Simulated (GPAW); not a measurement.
# Sn2Pt (Fm-3m) in GPAW: settings compared

One crystal, Sn2Pt, is run at these levels: PBEsol+D3(BJ)+ATM, PBEsol+D4; tasks: relaxation of cell and atoms.

Program: GPAW 26.7.0. These are calculated values, not measurements. Logs are shortened: lines on timing, memory, paths and dates and some standing lists are left out, and cuts for length are marked. The log counts tension as positive stress, the text compression.

### 1 Starting point

The structure is cubic, space group Fm-3m (No. 225). Conventional cell: a = 6.425 Å, b = 6.425 Å, c = 6.425 Å, α = 90.00°, β = 90.00°, γ = 90.00°. Pt (site symmetry m-3m) is surrounded by 8 Sn at 2.78 Å. Around Sn (site symmetry -43m) lie 4 Pt at 2.78 Å.

### 2 Relaxation of cell and atoms, PBEsol+D3(BJ)+ATM

Contents of run.py:

```python
from ase import Atoms
from ase.calculators.mixing import SumCalculator
from ase.filters import FrechetCellFilter
from ase.io import write
from ase.optimize import BFGS
from dftd3.ase import DFTD3
from gpaw import GPAW, PW, setup_paths

setup_paths.insert(0, '.')

atoms = Atoms(['Pt', 'Sn', 'Sn'],
              cell=[[0.0, 3.2125, 3.2125],
                    [3.2125, 0.0, 3.2125],
                    [3.2125, 3.2125, 0.0]],
              scaled_positions=[[0.0, 0.0, 0.0],
                                [0.75, 0.75, 0.75],
                                [0.25, 0.25, 0.25]],
              pbc=True)

calc = GPAW(mode=PW(600),
            xc='PBEsol',
            kpts={'size': (7, 7, 7), 'gamma': True},
            occupations={'name': 'fermi-dirac', 'width': 0.05},
            nbands=36,
            convergence={'density': 1e-05, 'forces': 0.0001},
            maxiter=150,
            txt='gpaw.txt')
atoms.calc = SumCalculator([calc, DFTD3(damping='d3bj', params_tweaks=dict(method='pbesol', atm=True))])
opt = BFGS(FrechetCellFilter(atoms), trajectory='relax.traj', logfile='-')
done = opt.run(fmax=0.02, steps=60)
calc.write('gs.gpw')
write('result.traj', atoms)
print('Converged:', done)
print('Cell:', atoms.cell.cellpar().round(4))
print('Volume:', round(atoms.get_volume(), 4))
print(atoms.get_scaled_positions().round(5))
```

Potentials or basis: PAW data sets generated in the run's folder for this functional, pw.

On the command line:

```sh
gpaw-setup -f PBEsol Pt Sn
OMP_NUM_THREADS=1 python run.py
```

gpaw.txt:

```text
__  _  _
 | _ |_)|_||  |
 |__||  | ||/\| - 26.7.0

Input parameters:
  mode=PW(ecut=600.0),
  convergence={'density': 1e-05, 'forces': 0.0001},
  kpts=MonkhorstPack(size=(7, 7, 7), gamma=True),
  maxiter=150,
  nbands=36,
  occupations=Occupations(name='fermi-dirac', width=0.05),
  xc=XC(name='PBEsol')

Diagonalizing LCAO Hamiltonian
Converting LCAO to pw mode

                      Sn

            Sn

       Pt

Atoms  # Å, Bohr magnetons
|   | symbol |        x |        y |        z |    initial magnetic moments |
|---|--------|----------|----------|----------|-----------------------------|
| 0 |     Pt | 0.000000 | 0.000000 | 0.000000 | ( 0.0000,  0.0000,  0.0000) |
| 1 |     Sn | 4.818750 | 4.818750 | 4.818750 | ( 0.0000,  0.0000,  0.0000) |
| 2 |     Sn | 1.606250 | 1.606250 | 1.606250 | ( 0.0000,  0.0000,  0.0000) |

Unit cell  # Å
| periodic |        x |        y |        z |  lengths |    angles |
|----------|----------|----------|----------|----------|-----------|
|      yes | 0.000000 | 3.212500 | 3.212500 | 4.543161 | 60.000000 |
|      yes | 3.212500 | 0.000000 | 3.212500 | 4.543161 | 60.000000 |
|      yes | 3.212500 | 3.212500 | 0.000000 | 4.543161 | 60.000000 |

Number of symmetries: 48
Symmetry operations  # r_c * U_cc + t_c -> r_c
|    | kind |            matrix            |
|----|------|------------------------------|
|  0 |  σ   |  1, 0, 0,  1, 0,-1,  1,-1, 0 |
|  1 |  C2  |  1, 0, 0,  1,-1, 0,  1, 0,-1 |
|  2 |  E   |  1, 0, 0,  0, 1, 0,  0, 0, 1 |
|  3 |  σ   |  1, 0, 0,  0, 0, 1,  0, 1, 0 |
|  4 |  C4  |  1, 0,-1,  1, 0, 0,  1,-1, 0 |
|  5 |  S6  |  1, 0,-1,  1,-1, 0,  1, 0, 0 |
|  6 |  σ   |  1, 0,-1,  0, 1,-1,  0, 0,-1 |
|  7 |  C3  |  1, 0,-1,  0, 0,-1,  0, 1,-1 |
|  8 |  S6  |  1,-1, 0,  1, 0, 0,  1, 0,-1 |
|  9 |  C4  |  1,-1, 0,  1, 0,-1,  1, 0, 0 |
| 10 |  C3  |  1,-1, 0,  0,-1, 1,  0,-1, 0 |
| 11 |  σ   |  1,-1, 0,  0,-1, 0,  0,-1, 1 |
| 12 |  σ   |  0, 1, 0,  1, 0, 0,  0, 0, 1 |
| 13 |  C4  |  0, 1, 0,  0, 1,-1, -1, 1, 0 |
| 14 |  C3  |  0, 1, 0,  0, 0, 1,  1, 0, 0 |
| 15 |  S6  |  0, 1, 0, -1, 1, 0,  0, 1,-1 |
| 16 |  C2  |  0, 1,-1,  1, 0,-1,  0, 0,-1 |
| 17 |  σ   |  0, 1,-1,  0, 1, 0, -1, 1, 0 |
| 18 |  S4  |  0, 1,-1,  0, 0,-1,  1, 0,-1 |
| 19 |  C4  |  0, 1,-1, -1, 1, 0,  0, 1, 0 |
| 20 |  C3  |  0, 0, 1,  1, 0, 0,  0, 1, 0 |
| 21 |  σ   |  0, 0, 1,  0, 1, 0,  1, 0, 0 |
| 22 |  S6  |  0, 0, 1,  0,-1, 1, -1, 0, 1 |
| 23 |  C4  |  0, 0, 1, -1, 0, 1,  0,-1, 1 |
| 24 |  S4  |  0, 0,-1,  1, 0,-1,  0, 1,-1 |
| 25 |  C3  |  0, 0,-1,  0, 1,-1,  1, 0,-1 |
| 26 |  C2  |  0, 0,-1,  0,-1, 0, -1, 0, 0 |
| 27 |  S6  |  0, 0,-1, -1, 0, 0,  0,-1, 0 |
| 28 |  S4  |  0,-1, 1,  1,-1, 0,  0,-1, 0 |
| 29 |  C4  |  0,-1, 1,  0, 0, 1, -1, 0, 1 |
| 30 |  C2  |  0,-1, 1,  0,-1, 0,  1,-1, 0 |
| 31 |  σ   |  0,-1, 1, -1, 0, 1,  0, 0, 1 |
| 32 |  C3  |  0,-1, 0,  1,-1, 0,  0,-1, 1 |
| 33 |  S6  |  0,-1, 0,  0, 0,-1, -1, 0, 0 |
[... 190 lines left out ...]
|         16 |         3.633 |     2.000 |
|         17 |         5.302 |     2.000 |
[... 8 lines left out ...]
|         26 |        12.925 |     0.000 |
|         27 |        12.925 |     0.000 |
|        ... |               |           |
|         35 |        25.476 |     0.000 |

No gap
No difference between direct/indirect transitions

Stress tensor  # eV/Ang^3
|         x |         y |         z |
|-----------|-----------|-----------|
| -0.008176 |  0.000000 | -0.000000 |
|  0.000000 | -0.008176 | -0.000000 |
| -0.000000 | -0.000000 | -0.008176 |

Forces  # eV/Ang
|        x |        y |        z |
|----------|----------|----------|
| -0.00000 | -0.00000 |  0.00000 |  # Pt   0
|  0.00000 |  0.00000 |  0.00000 |  # Sn   1
| -0.00000 | -0.00000 | -0.00000 |  # Sn   2

Interpolating wave functions to new cell

                      Sn

            Sn

       Pt

Atoms  # Å, Bohr magnetons
|   | symbol |         x |         y |         z |    initial magnetic moments |
|---|--------|-----------|-----------|-----------|-----------------------------|
| 0 |     Pt | -0.000000 | -0.000000 | -0.000000 | ( 0.0000,  0.0000,  0.0000) |
| 1 |     Sn |  4.813120 |  4.813120 |  4.813120 | ( 0.0000,  0.0000,  0.0000) |
| 2 |     Sn |  1.604373 |  1.604373 |  1.604373 | ( 0.0000,  0.0000,  0.0000) |

Unit cell  # Å
| periodic |         x |        y |        z |  lengths |    angles |
|----------|-----------|----------|----------|----------|-----------|
|      yes | -0.000000 | 3.208747 | 3.208747 | 4.537853 | 60.000000 |
|      yes |  3.208747 | 0.000000 | 3.208747 | 4.537853 | 60.000000 |
|      yes |  3.208747 | 3.208747 | 0.000000 | 4.537853 | 60.000000 |

Number of symmetries: 48
Symmetry operations  # r_c * U_cc + t_c -> r_c
|    | kind |            matrix            |
|----|------|------------------------------|
|  0 |  σ   |  1, 0, 0,  1, 0,-1,  1,-1, 0 |
|  1 |  C2  |  1, 0, 0,  1,-1, 0,  1, 0,-1 |
|  2 |  E   |  1, 0, 0,  0, 1, 0,  0, 0, 1 |
|  3 |  σ   |  1, 0, 0,  0, 0, 1,  0, 1, 0 |
|  4 |  C4  |  1, 0,-1,  1, 0, 0,  1,-1, 0 |
|  5 |  S6  |  1, 0,-1,  1,-1, 0,  1, 0, 0 |
|  6 |  σ   |  1, 0,-1,  0, 1,-1,  0, 0,-1 |
|  7 |  C3  |  1, 0,-1,  0, 0,-1,  0, 1,-1 |
|  8 |  S6  |  1,-1, 0,  1, 0, 0,  1, 0,-1 |
|  9 |  C4  |  1,-1, 0,  1, 0,-1,  1, 0, 0 |
| 10 |  C3  |  1,-1, 0,  0,-1, 1,  0,-1, 0 |
| 11 |  σ   |  1,-1, 0,  0,-1, 0,  0,-1, 1 |
| 12 |  σ   |  0, 1, 0,  1, 0, 0,  0, 0, 1 |
| 13 |  C4  |  0, 1, 0,  0, 1,-1, -1, 1, 0 |
| 14 |  C3  |  0, 1, 0,  0, 0, 1,  1, 0, 0 |
| 15 |  S6  |  0, 1, 0, -1, 1, 0,  0, 1,-1 |
| 16 |  C2  |  0, 1,-1,  1, 0,-1,  0, 0,-1 |
| 17 |  σ   |  0, 1,-1,  0, 1, 0, -1, 1, 0 |
| 18 |  S4  |  0, 1,-1,  0, 0,-1,  1, 0,-1 |
| 19 |  C4  |  0, 1,-1, -1, 1, 0,  0, 1, 0 |
| 20 |  C3  |  0, 0, 1,  1, 0, 0,  0, 1, 0 |
| 21 |  σ   |  0, 0, 1,  0, 1, 0,  1, 0, 0 |
| 22 |  S6  |  0, 0, 1,  0,-1, 1, -1, 0, 1 |
| 23 |  C4  |  0, 0, 1, -1, 0, 1,  0,-1, 1 |
| 24 |  S4  |  0, 0,-1,  1, 0,-1,  0, 1,-1 |
| 25 |  C3  |  0, 0,-1,  0, 1,-1,  1, 0,-1 |
| 26 |  C2  |  0, 0,-1,  0,-1, 0, -1, 0, 0 |
| 27 |  S6  |  0, 0,-1, -1, 0, 0,  0,-1, 0 |
| 28 |  S4  |  0,-1, 1,  1,-1, 0,  0,-1, 0 |
| 29 |  C4  |  0,-1, 1,  0, 0, 1, -1, 0, 1 |
| 30 |  C2  |  0,-1, 1,  0,-1, 0,  1,-1, 0 |
| 31 |  σ   |  0,-1, 1, -1, 0, 1,  0, 0, 1 |
| 32 |  C3  |  0,-1, 0,  1,-1, 0,  0,-1, 1 |
| 33 |  S6  |  0,-1, 0,  0, 0,-1, -1, 0, 0 |
[... 189 lines left out ...]
|         16 |         3.660 |     2.000 |
|         17 |         5.335 |     2.000 |
[... 8 lines left out ...]
|         26 |        12.973 |     0.000 |
|         27 |        12.973 |     0.000 |
|        ... |               |           |
|         35 |        25.529 |     0.000 |

No gap
No difference between direct/indirect transitions

Stress tensor  # eV/Ang^3
|         x |         y |         z |
|-----------|-----------|-----------|
| -0.010756 | -0.000000 | -0.000000 |
| -0.000000 | -0.010756 |  0.000000 |
| -0.000000 |  0.000000 | -0.010756 |

Forces  # eV/Ang
|        x |        y |        z |
|----------|----------|----------|
|  0.00000 | -0.00000 | -0.00000 |  # Pt   0
| -0.00000 |  0.00000 |  0.00000 |  # Sn   1
|  0.00000 | -0.00000 |  0.00000 |  # Sn   2

Interpolating wave functions to new cell

                      Sn

            Sn

       Pt

Atoms  # Å, Bohr magnetons
|   | symbol |         x |         y |         z |    initial magnetic moments |
|---|--------|-----------|-----------|-----------|-----------------------------|
| 0 |     Pt | -0.000000 | -0.000000 | -0.000000 | ( 0.0000,  0.0000,  0.0000) |
| 1 |     Sn |  4.793681 |  4.793681 |  4.793681 | ( 0.0000,  0.0000,  0.0000) |
| 2 |     Sn |  1.597894 |  1.597894 |  1.597894 | ( 0.0000,  0.0000,  0.0000) |

Unit cell  # Å
| periodic |        x |         y |         z |  lengths |    angles |
|----------|----------|-----------|-----------|----------|-----------|
|      yes | 0.000000 |  3.195788 |  3.195788 | 4.519526 | 60.000000 |
|      yes | 3.195788 | -0.000000 |  3.195788 | 4.519526 | 60.000000 |
|      yes | 3.195788 |  3.195788 | -0.000000 | 4.519526 | 60.000000 |

Number of symmetries: 48
Symmetry operations  # r_c * U_cc + t_c -> r_c
|    | kind |            matrix            |
|----|------|------------------------------|
|  0 |  σ   |  1, 0, 0,  1, 0,-1,  1,-1, 0 |
|  1 |  C2  |  1, 0, 0,  1,-1, 0,  1, 0,-1 |
|  2 |  E   |  1, 0, 0,  0, 1, 0,  0, 0, 1 |
|  3 |  σ   |  1, 0, 0,  0, 0, 1,  0, 1, 0 |
|  4 |  C4  |  1, 0,-1,  1, 0, 0,  1,-1, 0 |
|  5 |  S6  |  1, 0,-1,  1,-1, 0,  1, 0, 0 |
|  6 |  σ   |  1, 0,-1,  0, 1,-1,  0, 0,-1 |
|  7 |  C3  |  1, 0,-1,  0, 0,-1,  0, 1,-1 |
|  8 |  S6  |  1,-1, 0,  1, 0, 0,  1, 0,-1 |
|  9 |  C4  |  1,-1, 0,  1, 0,-1,  1, 0, 0 |
| 10 |  C3  |  1,-1, 0,  0,-1, 1,  0,-1, 0 |
| 11 |  σ   |  1,-1, 0,  0,-1, 0,  0,-1, 1 |
| 12 |  σ   |  0, 1, 0,  1, 0, 0,  0, 0, 1 |
| 13 |  C4  |  0, 1, 0,  0, 1,-1, -1, 1, 0 |
| 14 |  C3  |  0, 1, 0,  0, 0, 1,  1, 0, 0 |
| 15 |  S6  |  0, 1, 0, -1, 1, 0,  0, 1,-1 |
| 16 |  C2  |  0, 1,-1,  1, 0,-1,  0, 0,-1 |
| 17 |  σ   |  0, 1,-1,  0, 1, 0, -1, 1, 0 |
| 18 |  S4  |  0, 1,-1,  0, 0,-1,  1, 0,-1 |
| 19 |  C4  |  0, 1,-1, -1, 1, 0,  0, 1, 0 |
| 20 |  C3  |  0, 0, 1,  1, 0, 0,  0, 1, 0 |
| 21 |  σ   |  0, 0, 1,  0, 1, 0,  1, 0, 0 |
| 22 |  S6  |  0, 0, 1,  0,-1, 1, -1, 0, 1 |
| 23 |  C4  |  0, 0, 1, -1, 0, 1,  0,-1, 1 |
| 24 |  S4  |  0, 0,-1,  1, 0,-1,  0, 1,-1 |
| 25 |  C3  |  0, 0,-1,  0, 1,-1,  1, 0,-1 |
| 26 |  C2  |  0, 0,-1,  0,-1, 0, -1, 0, 0 |
| 27 |  S6  |  0, 0,-1, -1, 0, 0,  0,-1, 0 |
| 28 |  S4  |  0,-1, 1,  1,-1, 0,  0,-1, 0 |
| 29 |  C4  |  0,-1, 1,  0, 0, 1, -1, 0, 1 |
| 30 |  C2  |  0,-1, 1,  0,-1, 0,  1,-1, 0 |
| 31 |  σ   |  0,-1, 1, -1, 0, 1,  0, 0, 1 |
| 32 |  C3  |  0,-1, 0,  1,-1, 0,  0,-1, 1 |
| 33 |  S6  |  0,-1, 0,  0, 0,-1, -1, 0, 0 |
[... 190 lines left out ...]
|         16 |         3.753 |     2.000 |
|         17 |         5.451 |     2.000 |
[... 8 lines left out ...]
|         26 |        13.140 |     0.000 |
|         27 |        13.140 |     0.000 |
|        ... |               |           |
|         35 |        25.738 |     0.000 |

No gap
No difference between direct/indirect transitions

Stress tensor  # eV/Ang^3
|         x |         y |         z |
|-----------|-----------|-----------|
| -0.020037 |  0.000000 | -0.000000 |
|  0.000000 | -0.020037 | -0.000000 |
| -0.000000 | -0.000000 | -0.020037 |

Forces  # eV/Ang
|        x |        y |        z |
|----------|----------|----------|
|  0.00000 | -0.00000 | -0.00000 |  # Pt   0
| -0.00000 | -0.00000 | -0.00000 |  # Sn   1
|  0.00000 |  0.00000 |  0.00000 |  # Sn   2

# Writing to gs.gpw (mode='')
```

Wall time 1.8 min (1 thread of Arm Neoverse V1, shared host); peak memory 0.24 GiB.

Results:

```
Free energy                            : -18.9962 eV
Relaxed volume                         : 21.76 Å³/atom
Relaxed cell                           : a = 4.520 Å, b = 4.520 Å, c = 4.520 Å, α = 60.00°, β = 60.00°, γ = 60.00°
Space group after relaxing (to 0.05 Å) : Fm-3m (No. 225)
Energy gained by relaxing              : 1.9 meV/atom
Ionic steps                            : 3
Pressure after relaxing                : 0.0 GPa
Band gap on the k mesh                 : none (metal or under the smearing width)
Dispersion energy per atom             : -0.464 eV
```

Step by step:
```tsv
step	energy change (eV)	largest force (eV/Å)	pressure (GPa)	volume (Å³)
1	0.0000	0.0000	-1.78	66.31
2	-0.0023	0.0000	-1.39	66.07
3	-0.0057	0.0000	0.03	65.28
```

Final structure:
```xyz
3
Lattice="0.0000 3.1958 3.1958 3.1958 0.0000 3.1958 3.1958 3.1958 0.0000" Properties=species:S:1:pos:R:3 pbc="T T T"
Pt    0.0000    0.0000    0.0000
Sn    4.7937    4.7937    4.7937
Sn    1.5979    1.5979    1.5979
```

Caveat: the real-space grid changes only in steps as the cell moves; pairwise dispersion overbinds metals, which lowers pressure and volume.

### 3 Relaxation of cell and atoms, PBEsol+D4

Changes to run.py since step 2:

```diff
@@ -5,3 +5,3 @@
 from ase.optimize import BFGS
-from dftd3.ase import DFTD3
+from dftd4.ase import DFTD4
 from gpaw import GPAW, PW, setup_paths
@@ -27,3 +27,3 @@
             txt='gpaw.txt')
-atoms.calc = SumCalculator([calc, DFTD3(damping='d3bj', params_tweaks=dict(method='pbesol', atm=True))])
+atoms.calc = SumCalculator([calc, DFTD4(method='pbesol')])
 opt = BFGS(FrechetCellFilter(atoms), trajectory='relax.traj', logfile='-')
```

Potentials or basis: PAW data sets generated in the run's folder for this functional, pw.

On the command line:

```sh
gpaw-setup -f PBEsol Pt Sn
OMP_NUM_THREADS=1 python run.py
```

gpaw.txt:

```text
__  _  _
 | _ |_)|_||  |
 |__||  | ||/\| - 26.7.0

Input parameters:
  mode=PW(ecut=600.0),
  convergence={'density': 1e-05, 'forces': 0.0001},
  kpts=MonkhorstPack(size=(7, 7, 7), gamma=True),
  maxiter=150,
  nbands=36,
  occupations=Occupations(name='fermi-dirac', width=0.05),
  xc=XC(name='PBEsol')

Diagonalizing LCAO Hamiltonian
Converting LCAO to pw mode

                      Sn

            Sn

       Pt

Atoms  # Å, Bohr magnetons
[... 532 lines left out ...]
| 0 |     Pt | -0.000000 | 0.000000 | 0.000000 | ( 0.0000,  0.0000,  0.0000) |
| 1 |     Sn |  4.808421 | 4.808421 | 4.808421 | ( 0.0000,  0.0000,  0.0000) |
| 2 |     Sn |  1.602807 | 1.602807 | 1.602807 | ( 0.0000,  0.0000,  0.0000) |

Unit cell  # Å
| periodic |        x |        y |        z |  lengths |    angles |
|----------|----------|----------|----------|----------|-----------|
|      yes | 0.000001 | 3.205614 | 3.205614 | 4.533422 | 59.999985 |
|      yes | 3.205614 | 0.000001 | 3.205614 | 4.533422 | 59.999985 |
|      yes | 3.205614 | 3.205614 | 0.000001 | 4.533422 | 59.999985 |

Number of symmetries: 12
Symmetry operations  # r_c * U_cc + t_c -> r_c
|    | kind |            matrix            |
|----|------|------------------------------|
|  0 |  E   |  1, 0, 0,  0, 1, 0,  0, 0, 1 |
|  1 |  σ   |  1, 0, 0,  0, 0, 1,  0, 1, 0 |
|  2 |  σ   |  0, 1, 0,  1, 0, 0,  0, 0, 1 |
|  3 |  C3  |  0, 1, 0,  0, 0, 1,  1, 0, 0 |
|  4 |  C3  |  0, 0, 1,  1, 0, 0,  0, 1, 0 |
|  5 |  σ   |  0, 0, 1,  0, 1, 0,  1, 0, 0 |
|  6 |  C2  |  0, 0,-1,  0,-1, 0, -1, 0, 0 |
|  7 |  S6  |  0, 0,-1, -1, 0, 0,  0,-1, 0 |
|  8 |  S6  |  0,-1, 0,  0, 0,-1, -1, 0, 0 |
[... 138 lines left out ...]
SCF iterations
|iter     | |      energy | eigst |  dens |force |
|---------|-|-------------|-------|-------|------|
|iter:   1| |  -17.611913 | -2.68 |       |      |
|iter:   2| |  -17.611055 | -4.91 | -2.52 |      |
|iter:   3| |  -17.609194c| -4.47 | -2.59 |      |
|iter:   4| |  -17.609083c| -5.54 | -3.13 |      |
|iter:   5| |  -17.609097c| -5.75 | -3.42 |      |
|iter:   6| |  -17.609107c| -6.13 | -3.92 |      |
|iter:   7| |  -17.609107c| -8.35c| -4.83 |      |
|iter:   8| |  -17.609107c| -8.27c| -5.23c|      |
|iter:   9| |  -17.609107c| -9.16c| -6.06c|-9.07c|

Converged in 9 steps
Energy contributions relative to reference atoms: (reference = -836107.397692)
[... 50 lines left out ...]
Forces  # eV/Ang
|        x |        y |        z |
|----------|----------|----------|
|  0.00000 | -0.00000 |  0.00000 |  # Pt   0
| -0.00000 | -0.00000 | -0.00000 |  # Sn   1
|  0.00000 |  0.00000 |  0.00000 |  # Sn   2

# Writing to gs.gpw (mode='')
```

stdout:

```text
Step          Energy          fmax
BFGS:    0      -18.527077        0.101574
BFGS:    1      -18.527476        0.078680
BFGS:    2      -18.528088        0.000545
Converged: True
Cell: [ 4.5334  4.5334  4.5334 60.     60.     60.    ]
Volume: 65.8815
[[0.   0.   0.  ]
 [0.75 0.75 0.75]
 [0.25 0.25 0.25]]
```

It took 3.3 min on 1 thread of Arm Neoverse V1, shared host; peak memory 0.31 GiB.

What came out:

```yaml
Free_energy: -18.5325 eV
Relaxed_volume: 21.96 Å³/atom
Relaxed_cell: a = 4.533 Å, b = 4.533 Å, c = 4.533 Å, α = 60.00°, β = 60.00°, γ = 60.00°
Space_group_after_relaxing_to_0.05_Å: Fm-3m (No. 225)
Energy_gained_by_relaxing: 0.3 meV/atom
Ionic_steps: 3
Pressure_after_relaxing: 0.0 GPa
Band_gap_on_the_k_mesh: none (metal or under the smearing width)
Dispersion_energy_per_atom: -0.306 eV
```

The path:
```csv
step,energy change (eV),largest force (eV/Å),pressure (GPa),volume (Å³)
1,0.0000,0.0000,-0.74,66.31
2,-0.0004,0.0000,-0.57,66.21
3,-0.0010,0.0000,0.00,65.88
```

Final structure:
```
Pt Sn
1.0
     0.00000    3.20561    3.20561
     3.20561    0.00000    3.20561
     3.20561    3.20561    0.00000
Pt Sn
1 2
Direct
  0.00000 0.00000 0.00000
  0.75000 0.75000 0.75000
  0.25000 0.25000 0.25000
```

Levels at points of the mesh, in eV from the Fermi level:
```tsv
k point	band 20	band 21	band 22	band 23	band 24	band 25
(0.00, 0.00, 0.00)	-2.92	2.34	2.34	2.34	2.68	2.68
```

Caveat: the real-space grid changes only in steps as the cell moves; pairwise dispersion overbinds metals, which lowers pressure and volume. The run has no spin-orbit coupling, so splittings on Pt are missing.

### 4 The reference run

An earlier run on the cell as given: functional PBE; potentials or basis GPAW PAW data sets (gpaw-data 1.2.1); cutoff 600 eV; basis pw; k mesh 7 × 7 × 7; occupations fermi-dirac, width 0.05 eV; no spin polarisation.

* Pressure: 6.1 GPa
* Band gap on the k mesh: none (metal or under the smearing width)

### 5 The runs side by side

```csv
task,level,potentials or basis,cell,optimizer,fmax,max steps,convergence,gap on the mesh (eV),pressure (GPa),relaxed volume (Å³/atom)
relaxation of cell and atoms,PBEsol+D3(BJ)+ATM,"PAW data sets generated in the run's folder for this functional, pw",relaxed,BFGS,0.02 eV/Å,60,density=1e-05 forces=0.0001,none,0.0,21.76
relaxation of cell and atoms,PBEsol+D4,"PAW data sets generated in the run's folder for this functional, pw",relaxed,BFGS,0.02 eV/Å,60,density=1e-05 forces=0.0001,none,0.0,21.96
single point,PBE,"GPAW PAW data sets (gpaw-data 1.2.1), pw",as given,-,-,-,-,none,6.1,-
```

Alike in all rows: no spin polarisation; k mesh 7 × 7 × 7; cutoff (eV) 600; smearing fermi-dirac 0.05 eV.

Caveats: the real-space grid changes only in steps as the cell moves (some runs); pairwise dispersion overbinds metals, which lowers pressure and volume (some runs).

Total energies depend on the potentials used, so only differences within one code and one set of settings carry meaning.
